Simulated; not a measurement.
The system is FeO2.

```
Fe O
1.0
     1.49585    0.86363    4.92114
    -1.49585    0.86363    4.92114
     0.00000   -1.72726    4.92114
Fe O
1 2
Direct
  0.50000 0.50000 0.50000
  0.23208 0.23208 0.23208
  0.76792 0.76792 0.76792
```

The cell comes from a database or a generator and needn't be the stable form of this composition.

Base run:

* Program: an electronic-structure code
* Functional: PBEsol
* Potentials or basis: built-in PAW
* Cutoff: 420 eV
* Density cutoff: 1680 eV
* k mesh: 10 × 10 × 10
* Occupations: fermi-dirac, width 0.05 eV
* Spin: collinear spin, ferromagnetic start
* Starting moments: [3.0, 0.0, 0.0] μB

Its results: band gap on the k mesh none (metal or under the smearing width); pressure -24.6 GPa; net moment 2.00 μB per cell; site moments Fe +1.77; O +0.03 μB; largest force 1.637 eV/Å.

After a change of settings the same cell gave: band gap on the k mesh none (metal or under the smearing width); pressure 0.3 GPa; net moment 4.00 μB per cell; site moments Fe +3.80; O -0.10 μB; largest force 0.028 eV/Å. Which change was it?
A. hubbard terms from none to Fe d U = 8 eV; hubbard projectors from none to ortho-atomic (the default)
B. functional from PBEsol to LDA
C. hubbard terms from none to Fe d U = 4 eV; hubbard projectors from none to ortho-atomic (the default)

A.

Caveats: a cell with one magnetic atom can't hold antiferromagnetic order, which such compounds often take; the PAW data sets come from PBE, with cores solved anew for the run's functional, which leaves a small shift of forces and pressure; the density of states is complete only up to the lowest level of the last band computed; semilocal functionals often make such compounds metallic where correlation or magnetic order opens a gap, which also shifts bond lengths (some runs); forces of over 1 eV/Å show positions far from the minimum, so gaps and moduli don't describe the material at rest (some runs); the magnetic or orbital state may not be the lowest (some runs).

Not every run made on this cell is shown here.

Cost: 7 timed runs behind this (inputs of 3 atoms) took 5.5 s to 2.6 min of wall time each (median 20 s), on 2 threads of Arm Neoverse V2 or Intel Xeon 6975P-C (Granite Rapids). Of these: LDA band structure, 5.5 s. Launch command: `dft run input.yaml --threads 2 --pin off --max-ram 5632MiB --backend cpu --events-out ev --progress --plain --runs-dir out`. The hosts were shared, so the times are rough. The program was a development build.
